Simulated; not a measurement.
Li₆MgBr₈, one structure, two calculations

Cell: a computed structure from the Materials Project (it need not be an observed phase).

Space group Fm-3m (No. 225); a = 10.9184 Å.

| site | Wyckoff | site symmetry | x | y | z |
| --- | --- | --- | --- | --- | --- |
| Li | 24d | m.mm | 0.2500 | 0.0000 | 0.2500 |
| Mg | 4a | m-3m | 0.0000 | 0.0000 | 0.0000 |
| Br8 | 8c | -43m | 0.2500 | 0.2500 | 0.2500 |
| Br10 | 24e | 4m.m | 0.5000 | 0.2445 | 0.5000 |

One atom of each set is listed; the run and its k-mesh use a cell of 15 atoms with edges of 7.72, 7.72, 7.72 Å.

First run. Level of theory: DFT, PBE, plane waves and PAW, scalar-relativistic, 420 eV cutoff, Γ-centred 5×5×5 k-points, Fermi–Dirac smearing 0.02 eV.

| site | V_zz (10²¹ V/m²) | η |
| --- | --- | --- |
| Br10 | 1.30 | 0.00 |

Second run. The same atoms and settings, except that the functional is r2SCAN and the cutoff is 500 eV.

(1) What does the second run give?

## Answers

(1) 

| site | V_zz | η | change of V_zz |
| --- | --- | --- | --- |
| Br10 | 1.48 | 0.00 | +0.18 |

The largest change of V_zz is on Br10, from 1.30 to 1.48. In per cent, |V_zz| changes by +14 on Br (all sites that start above 0.5). Sites with |V_zz| of 0.02 or less aren't listed.

Time and hardware: of two timed runs behind this (inputs of 15 atoms), the shorter took 13 s of wall time and the longer 25 s, on one thread of Intel Xeon Platinum 8488C (Sapphire Rapids). Launch command: `dft run input.yaml --threads 1 --pin off --max-ram 2560MiB --backend cpu --events-out ev --progress --plain --runs-dir out`. The hosts were shared with other jobs. The program was a development build.
